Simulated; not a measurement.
# InTe (Fm-3m): further runs

The runs below take InTe through relaxation of cell and atoms, with PBE, revPBE.

Everything below comes from runs of the program. Logs are shortened: lines on timing, memory, paths and dates and some standing lists are left out, and cuts for length are marked.

## (1) The structure

The structure is cubic, space group Fm-3m (No. 225). Conventional cell: a = 6.160 Å, b = 6.160 Å, c = 6.160 Å, α = 90.00°, β = 90.00°, γ = 90.00°. Te (site symmetry m-3m) has 6 In at 3.08 Å as nearest neighbours. Around In (site symmetry m-3m) lie 6 Te at 3.08 Å.

## (2) Relaxation of cell and atoms, PBE

input.yaml reads:

```yaml
crystal:
  lattice:
    - [0.0, 3.08, 3.08]
    - [3.08, 0.0, 3.08]
    - [3.08, 3.08, 0.0]
  atoms:
    - { symbol: Te, position: [0.5, 0.5, 0.5] }
    - { symbol: In, position: [0.0, 0.0, 0.0] }
kpoints:
  mp_grid: { grid: [8, 8, 8] }
scf:
  occupations: { method: fermi_dirac, width: 0.05 }
hamiltonian:
  xc: pbe
  pseudopotentials: { kind: all_electron, lapw: { basis_error: 0.001 } }
output:
  forces: true
  stress: true
relax:
  f_tol: 0.02
  max_steps: 60
  cell: {}
```

Potentials or basis: all-electron LAPW, scalar-relativistic.

Run with:

```
> dft run input.yaml --threads 1 --pin off --max-ram 3072MiB --backend cpu --events-out ev --progress --plain --runs-dir out
```

Standard output:

```text
Warning: RAYON_NUM_THREADS=1 ignored (pool sized by the plan → 1); use --threads N
The last accepted step is kept in <dir> (removed where the run ends without a failure and the disk answers)
LAPW: plane waves up to 7.514 Å⁻¹, error target 1.0e-3 eV per atom; small_component_spin mean_spin; In in spheres of 1.510 Å, 21 of its electrons in bands, Dirac shells []; Te in spheres of 1.478 Å, 24 of its electrons in bands, Dirac shells [] (how accurate: hamiltonian.pseudopotentials.lapw.basis_error, Limitations)
Engine: dft, aarch64-unknown-linux-gnu
Pseudopotentials: kind: all_electron
Pseudopotential: Te, LAPW, valence charge 24, lapw/all_electron/scalar/gaussian/Te, Koelling and Harmon's equation, gaussian nucleus
Pseudopotential: In, LAPW, valence charge 21, lapw/all_electron/scalar/gaussian/In, Koelling and Harmon's equation, gaussian nucleus
Functional definition: PBE
  parameter kappa = 0.804
  parameter beta = 0.06672455060314922
  exchange = pbe_x(kappa = kappa, mu = beta*pi^2/3)
  correlation = pbe_c(beta = beta)
Crystal: 2 atoms, lattice volume = 58.436 Å³
Basis set: ecut = 215.1192443265958 eV, 411 PW (Γ), exchange–correlation at level 2
Bands: 27, of which v1, the nominal top of the filled ones, is band 23 counted from 1 (22 counted from 0)
Symmetry: 48 space group operations
Space group: Fm-3m (ITA 225), of the structure as read, at distance tolerance 3.9e-5 Å
k-points: 29 of 512
Non-local potential: Te, projectors of the file, none
Non-local potential: In, projectors of the file, none
Initial density: superposition of atomic densities (chi_scale 0.1, normalization cell, long waves kept (reshape's long-wave potential 0.00 eV rms))
Initial wavefunctions: plane waves of lowest kinetic energy (no species holds an atomic orbital)
Functional: x = pbe(κ = 0.804, μ = 0.2195149727645171), c = pbe(β = 0.06672455060314922)
iter 1 solved again at ethr=4.19e-4 eV; its pass at ethr=1.00e-1 eV (dr2=1.89e-1 eV) is discarded
SCF iter   1: F=—  HF=-344930.947116 eV  |F-HF|=—  |Δ(HF+E_count)|=         —  Δρ=1.30e-2  dr2=1.89e-1  ethr=4.19e-4  ⟨swp⟩=2.7  Hψ=5045  notcnv=0
preconditioner: auto → LDOS  [metal: Δε(μ)=0.083 eV  Ē_g=14.072 eV  σ=0.050 eV  W_gap=0.39  n_scr=14 (ndim 8)  ℏωp=21.2 eV  f_vac=0.022  D(μ)=1.54/eV (n_scr^D=14)  β→1.0]
SCF iter   2: F=—  HF=-344930.898852 eV  |F-HF|=—  |Δ(HF+E_count)|=   4.83e-2  Δρ=4.69e-3  dr2=2.84e-2  ethr=4.19e-4  ⟨swp⟩=2.0  Hψ=2407  notcnv=0
iter 3 solved again at ethr=2.52e-6 eV; its pass at ethr=6.32e-5 eV (dr2=1.14e-3 eV) is discarded
SCF iter   3: F=—  HF=-344930.905231 eV  |F-HF|=—  |Δ(HF+E_count)|=   6.38e-3  Δρ=9.29e-4  dr2=1.13e-3  ethr=2.52e-6  ⟨swp⟩=2.0  Hψ=3928  notcnv=0
SCF iter   4: F=—  HF=-344930.887402 eV  |F-HF|=—  |Δ(HF+E_count)|=   1.78e-2  Δρ=5.31e-4  dr2=2.35e-4  ethr=2.52e-6  ⟨swp⟩=3.0  Hψ=2497  notcnv=0
SCF iter   5: F=—  HF=-344930.887469 eV  |F-HF|=—  |Δ(HF+E_count)|=   6.72e-5  Δρ=1.09e-4  dr2=1.16e-5  ethr=5.21e-7  ⟨swp⟩=2.0  Hψ=2287  notcnv=0
SCF iter   6: F=—  HF=-344930.887459 eV  |F-HF|=—  |Δ(HF+E_count)|=   9.69e-6  Δρ=3.95e-5  dr2=1.27e-6  ethr=2.59e-8  ⟨swp⟩=2.0  Hψ=2287  notcnv=0
SCF iter   7: F=-344930.887459 eV  HF=-344930.887459 eV  |F-HF|=4.93e-8  |Δ(HF+E_count)|=   5.94e-7  Δρ=1.02e-5  dr2=7.18e-8  ethr=2.82e-9  ⟨swp⟩=2.2  Hψ=2293  notcnv=0
SCF 1 converged in 7 iterations: F = -344930.887459 eV  dr2 = 7.18e-8
[... 32 lines left out ...]
iter 3 solved again at ethr=6.66e-12 eV; its pass at ethr=4.26e-10 eV (dr2=3.00e-9 eV) is discarded
SCF iter   3: F=—  HF=-344930.922458 eV  |F-HF|=—  |Δ(HF+E_count)|=   5.52e-8  Δρ=1.55e-6  dr2=2.98e-9  ethr=6.66e-12  ⟨swp⟩=2.0  Hψ=3907  notcnv=0
SCF iter   4: F=-344930.922458 eV  HF=-344930.922458 eV  |F-HF|=3.49e-10  |Δ(HF+E_count)|=   1.22e-7  Δρ=7.33e-7  dr2=1.88e-10  ethr=6.63e-12  ⟨swp⟩=3.0  Hψ=2513  notcnv=0
SCF 4 converged in 4 iterations: F = -344930.922458 eV  dr2 = 1.88e-10
relax step   4: F+E_penalty+E_count = -344930.92245827 eV  Δ(F+E_penalty+E_count) = -4.414e-5 eV  max|allowed force component| = 2.958e-31 eV/Å  Δτ_max = 0.0000 Å  P = +0.004 GPa  Ω = 62.368 Å³  (4 SCF iters, accepted)
iter 1 solved again at ethr=1.00e-12 eV; its pass at ethr=1.00e-1 eV (dr2=1.82e-10 eV) is discarded
SCF iter   1: F=—  HF=-344930.922458 eV  |F-HF|=—  |Δ(HF+E_count)|=         —  Δρ=7.24e-7  dr2=1.83e-10  ethr=2.37e-12 (applied; sched 1.00e-12)  ⟨swp⟩=4.6  Hψ=3947  notcnv=0
preconditioner: auto → LDOS  [metal: Δε(μ)=0.101 eV  Ē_g=14.132 eV  σ=0.050 eV  W_gap=0.46  n_scr=14 (ndim 8)  ℏωp=20.5 eV  f_vac=0.066  D(μ)=1.40/eV (n_scr^D=14)  β→1.0]
SCF iter   2: F=-344930.922458 eV  HF=-344930.922458 eV  |F-HF|=3.49e-10  |Δ(HF+E_count)|=   7.60e-8  Δρ=1.21e-7  dr2=6.69e-12  ethr=2.76e-12 (applied; sched 1.00e-12)  ⟨swp⟩=3.0  Hψ=2393  notcnv=0
SCF 5 converged in 2 iterations: F = -344930.922458 eV  dr2 = 6.69e-12
relax step   5: F+E_penalty+E_count = -344930.92245774 eV  Δ(F+E_penalty+E_count) = +5.331e-7 eV  max|allowed force component| = 5.752e-32 eV/Å  Δτ_max = 0.0000 Å  P = +0.004 GPa  Ω = 62.368 Å³  stress off target by 3.90e-3 GPa  SCF on the basis re-selected at this cell (its energy is not comparable with the rows above)  (2 SCF iters)
basis re-selected at this cell: Δ(F+E_penalty+E_count) = +5.331e-7 eV, ΔP = +0.000 GPa vs the last step (what re-selecting the basis moved, after the strain that the cell walked since its last selection, with what the two solves' SCF thresholds leave and, on support functions, any second-order correction that the steps lacked; it is no measure of the basis error at this ecutwfc). This SCF's stress stands 3.90e-3 GPa from its target on what of the cell is left free (relax.cell.stress_tol is 5.00e-2 GPa) and its largest allowed force component is 5.75e-32 eV/Å (relax.f_tol is 2.00e-2 eV/Å): within both
SCF converged after 2 iterations
Free energy (F): -344930.922458 eV
Harris-Foulkes:  -344930.922458 eV  (|F-HF|=3.49e-10)
Internal energy: -344930.911302 eV  (E = F + TS)
E sigma→0 (E₀):  -344930.916880 eV
Entropy (-TS):   -0.011156 eV (-5.578 meV/atom)
Fermi energy:    11.450743 eV
--- Per-component energies (eV) ---
  E_band       = -1698.366525
  E_kinetic    = 363242.265372
  E_xc         = -9143.980309
  E_electrostatic = -699029.196365  (all electrons and nuclei)
  E_smearing   = -0.011156  (= −TS)
  E_closure    = 0.000000  (closes the sum)
  E_atoms      = -344924.661949  (free atoms, spherical and without spin; not in F)
  Σ components = -344930.922458   (vs F -344930.922458, Δ=0.00e0)
  Basis errors (estimates in eV, not in F): energy 3.1e-4 per atom: plane waves 3.0e-4 (1.6e-4 summed), levels above the bands 1.2e-44, relativity 5.9e-8, radial functions 1.2e-5, core shells 6.3e-9; eigenvalues (radial functions only) 3.5e-7; not estimated: angular momenta, meshes, grids; target (lapw.basis_error) 1.0e-3; muffin-tin radii In 1.543 Å, Te 1.510 Å
--- Forces (eV/Å), atoms counted from 1 ---
  atom   1  Te     0.00000000    -0.00000000     0.00000000
  atom   2  In     0.00000000    -0.00000000     0.00000000
  max |Σ_I F_I| component: 5.38e-31 eV/Å
--- Stress (GPa, compression-positive) ---
        0.003898      -0.000000      -0.000000
       -0.000000       0.003898       0.000000
       -0.000000       0.000000       0.003898
  P = ⅓ Tr σ = 0.0039 GPa (0.039 kbar)
--- Relaxed structure (4 steps of the walk, 4 accepted, 1 SCFs on fresh bases) ---
  F+E_penalty+E_count = -344930.92245774 eV   max|allowed force component| = 5.752e-32 eV/Å   (the final SCF, on the basis selected at the relaxed cell)
  cell:  # Å, volume = 62.3679 Å³
    - [-1.2228892878949416e-33, 3.147581475027055, 3.147581475027055]
    - [3.147581475027055, -3.566760423026913e-34, 3.147581475027055]
    - [3.147581475027055, 3.147581475027055, -4.076297626316472e-34]
  atoms:
    - { symbol: Te, position: [0.5, 0.5, 0.5] }
    - { symbol: In, position: [-2.6054247083201378e-36, -4.559493239548748e-36, -1.1073055010332543e-35] }
```

Run time: 32 s. Hardware: 1 thread of Arm Neoverse V1, shared host; peak memory 0.33 GiB.

What came out:

```yaml
Free_energy: -344930.9225 eV
Relaxed_volume: 31.18 Å³/atom
Relaxed_cell: a = 4.451 Å, b = 4.451 Å, c = 4.451 Å, α = 60.00°, β = 60.00°, γ = 60.00°
Space_group_after_relaxing_to_0.05_Å: Fm-3m (No. 225)
Energy_gained_by_relaxing: 17.5 meV/atom
Ionic_steps: 5
Pressure_after_relaxing: 0.0 GPa
```

The path:
| step | energy change (eV) | largest force (eV/Å) | volume (Å³) |
| --- | --- | --- | --- |
| 1 | 0.0000 | 0.0000 | 58.44 |
| 2 | -0.0320 | 0.0000 | 63.63 |
| 3 | -0.0350 | 0.0000 | 62.52 |
| 4 | -0.0350 | 0.0000 | 62.37 |
| 5 | -0.0350 | 0.0000 | 62.37 |

Final structure:
```
Te In
1.0
     0.00000    3.14758    3.14758
     3.14758    0.00000    3.14758
     3.14758    3.14758    0.00000
Te In
1 1
Direct
  0.50000 0.50000 0.50000
  0.00000 0.00000 0.00000
```

Spin-orbit coupling is left out, which matters for the levels of Te. Zero-point motion and thermal expansion aren't in these numbers.

## (3) Relaxation of cell and atoms, revPBE

Changes to input.yaml since step 2:

```diff
@@ -13,3 +13,3 @@
 hamiltonian:
-  xc: pbe
+  xc: revpbe
   pseudopotentials: { kind: all_electron, lapw: { basis_error: 0.001 } }
```

Potentials or basis: all-electron LAPW, scalar-relativistic.

Run with:

```
> dft run input.yaml --threads 1 --pin off --max-ram 3072MiB --backend cpu --events-out ev --progress --plain --runs-dir out
```

Standard output:

```text
Warning: RAYON_NUM_THREADS=1 ignored (pool sized by the plan → 1); use --threads N
[... 1 set-up line as earlier in the session ...]
LAPW: plane waves up to 7.512 Å⁻¹, error target 1.0e-3 eV per atom; small_component_spin mean_spin; In in spheres of 1.510 Å, 21 of its electrons in bands, Dirac shells []; Te in spheres of 1.478 Å, 24 of its electrons in bands, Dirac shells [] (how accurate: hamiltonian.pseudopotentials.lapw.basis_error, Limitations)
[... 4 set-up lines as earlier in the session ...]
Functional definition: revPBE
  parameter kappa = 1.245
[... 3 set-up lines as earlier in the session ...]
Crystal: 2 atoms, lattice volume = 58.436 Å³
Basis set: ecut = 215.01396659660242 eV, 411 PW (Γ), exchange–correlation at level 2
Bands: 27, of which v1, the nominal top of the filled ones, is band 23 counted from 1 (22 counted from 0)
[... 2 set-up lines as earlier in the session ...]
k-points: 29 of 512
[... 4 set-up lines as earlier in the session ...]
Functional: x = revpbe(κ = 1.245, μ = 0.2195149727645171), c = pbe(β = 0.06672455060314922)
iter 1 solved again at ethr=4.39e-4 eV; its pass at ethr=1.00e-1 eV (dr2=1.97e-1 eV) is discarded
SCF iter   1: F=—  HF=-344943.221354 eV  |F-HF|=—  |Δ(HF+E_count)|=         —  Δρ=1.32e-2  dr2=1.98e-1  ethr=4.39e-4  ⟨swp⟩=2.7  Hψ=5042  notcnv=0
preconditioner: auto → LDOS  [metal: Δε(μ)=0.079 eV  Ē_g=14.105 eV  σ=0.050 eV  W_gap=0.37  n_scr=14 (ndim 8)  ℏωp=21.2 eV  f_vac=0.022  D(μ)=1.57/eV (n_scr^D=14)  β→1.0]
SCF iter   2: F=—  HF=-344943.176190 eV  |F-HF|=—  |Δ(HF+E_count)|=   4.52e-2  Δρ=4.98e-3  dr2=3.24e-2  ethr=4.39e-4  ⟨swp⟩=2.0  Hψ=2407  notcnv=0
iter 3 solved again at ethr=2.67e-6 eV; its pass at ethr=7.21e-5 eV (dr2=1.20e-3 eV) is discarded
[... 46 lines left out ...]
iter 1 solved again at ethr=1.74e-12 eV; its pass at ethr=1.00e-1 eV (dr2=7.85e-10 eV) is discarded
SCF iter   1: F=—  HF=-344943.234407 eV  |F-HF|=—  |Δ(HF+E_count)|=         —  Δρ=1.29e-6  dr2=7.86e-10  ethr=2.54e-12 (applied; sched 1.74e-12)  ⟨swp⟩=5.6  Hψ=4069  notcnv=0
preconditioner: auto → LDOS  [metal: Δε(μ)=0.090 eV  Ē_g=14.079 eV  σ=0.050 eV  W_gap=0.42  n_scr=14 (ndim 8)  ℏωp=20.2 eV  f_vac=0.075  D(μ)=1.44/eV (n_scr^D=14)  β→1.0]
iter 2 solved again at ethr=1.00e-12 eV; its pass at ethr=1.74e-12 eV (dr2=6.70e-11 eV) is discarded
SCF iter   2: F=-344943.234407 eV  HF=-344943.234407 eV  |F-HF|=7.80e-9  |Δ(HF+E_count)|=   7.99e-8  Δρ=2.95e-7  dr2=6.69e-11  ethr=1.85e-12 (applied; sched 1.00e-12)  ⟨swp⟩=2.0  Hψ=4189  notcnv=0
SCF 5 converged in 2 iterations: F = -344943.234407 eV  dr2 = 6.69e-11
relax step   5: F+E_penalty+E_count = -344943.23440714 eV  Δ(F+E_penalty+E_count) = +3.585e-7 eV  max|allowed force component| = 2.219e-31 eV/Å  Δτ_max = 0.0000 Å  P = +0.008 GPa  Ω = 64.150 Å³  stress off target by 8.01e-3 GPa  SCF on the basis re-selected at this cell (its energy is not comparable with the rows above)  (2 SCF iters)
basis re-selected at this cell: Δ(F+E_penalty+E_count) = +3.585e-7 eV, ΔP = +0.000 GPa vs the last step (what re-selecting the basis moved, after the strain that the cell walked since its last selection, with what the two solves' SCF thresholds leave and, on support functions, any second-order correction that the steps lacked; it is no measure of the basis error at this ecutwfc). This SCF's stress stands 8.01e-3 GPa from its target on what of the cell is left free (relax.cell.stress_tol is 5.00e-2 GPa) and its largest allowed force component is 2.22e-31 eV/Å (relax.f_tol is 2.00e-2 eV/Å): within both
SCF converged after 2 iterations
Free energy (F): -344943.234407 eV
Harris-Foulkes:  -344943.234407 eV  (|F-HF|=7.80e-9)
Internal energy: -344943.222919 eV  (E = F + TS)
E sigma→0 (E₀):  -344943.228663 eV
Entropy (-TS):   -0.011488 eV (-5.744 meV/atom)
Fermi energy:    11.057171 eV
--- Per-component energies (eV) ---
  E_band       = -1714.845689
  E_kinetic    = 363257.138239
  E_xc         = -9156.327011
  E_electrostatic = -699044.034147  (all electrons and nuclei)
  E_smearing   = -0.011488  (= −TS)
  E_closure    = 0.000000  (closes the sum)
  E_atoms      = -344937.577269  (free atoms, spherical and without spin; not in F)
  Σ components = -344943.234407   (vs F -344943.234407, Δ=0.00e0)
  Basis errors (estimates in eV, not in F): energy 3.2e-4 per atom: plane waves 3.0e-4 (1.6e-4 summed), levels above the bands 1.5e-44, relativity 4.7e-8, radial functions 1.9e-5, core shells 4.6e-9; eigenvalues (radial functions only) 3.4e-7; not estimated: angular momenta, meshes, grids; target (lapw.basis_error) 1.0e-3; muffin-tin radii In 1.558 Å, Te 1.524 Å
--- Forces (eV/Å), atoms counted from 1 ---
  atom   1  Te     0.00000000    -0.00000000     0.00000000
  atom   2  In    -0.00000000     0.00000000    -0.00000000
  max |Σ_I F_I| component: 3.78e-31 eV/Å
--- Stress (GPa, compression-positive) ---
        0.008006       0.000000      -0.000000
        0.000000       0.008006      -0.000000
       -0.000000      -0.000000       0.008006
  P = ⅓ Tr σ = 0.0080 GPa (0.080 kbar)
--- Relaxed structure (4 steps of the walk, 4 accepted, 1 SCFs on fresh bases) ---
  F+E_penalty+E_count = -344943.23440714 eV   max|allowed force component| = 2.219e-31 eV/Å   (the final SCF, on the basis selected at the relaxed cell)
  cell:  # Å, volume = 64.1496 Å³
    - [1.057289696825835e-33, 3.1772741619456935, 3.1772741619456935]
    - [3.1772741619456935, 5.127218108101187e-34, 3.1772741619456935]
    - [3.1772741619456935, 3.1772741619456935, -2.2292252643918175e-35]
  atoms:
    - { symbol: Te, position: [0.5, 0.5, 0.5] }
    - { symbol: In, position: [6.51356177080719e-37, -1.3027123541582045e-35, -1.172441118742399e-35] }
```

Wall time 36 s (1 thread of Arm Neoverse V1, shared host); peak memory 0.34 GiB.

What came out:

* Free energy: -344943.2344 eV
* Relaxed volume: 32.07 Å³/atom
* Relaxed cell: a = 4.493 Å, b = 4.493 Å, c = 4.493 Å, α = 60.00°, β = 60.00°, γ = 60.00°
* Space group after relaxing (to 0.05 Å): Fm-3m (No. 225)
* Energy gained by relaxing: 34.4 meV/atom
* Ionic steps: 5
* Pressure after relaxing: 0.0 GPa

Step by step:
```tsv
step	energy change (eV)	largest force (eV/Å)	volume (Å³)
1	0.0000	0.0000	58.44
2	-0.0647	0.0000	65.74
3	-0.0686	0.0000	64.44
4	-0.0688	0.0000	64.15
5	-0.0688	0.0000	64.15
```

Final structure:
```
CELL_PARAMETERS angstrom
0.00000 3.17727 3.17727
3.17727 0.00000 3.17727
3.17727 3.17727 0.00000
ATOMIC_POSITIONS crystal
Te 0.50000 0.50000 0.50000
In 0.00000 0.00000 0.00000
```

Spin-orbit coupling is left out, which matters for the levels of Te. Zero-point motion and thermal expansion aren't in these numbers.
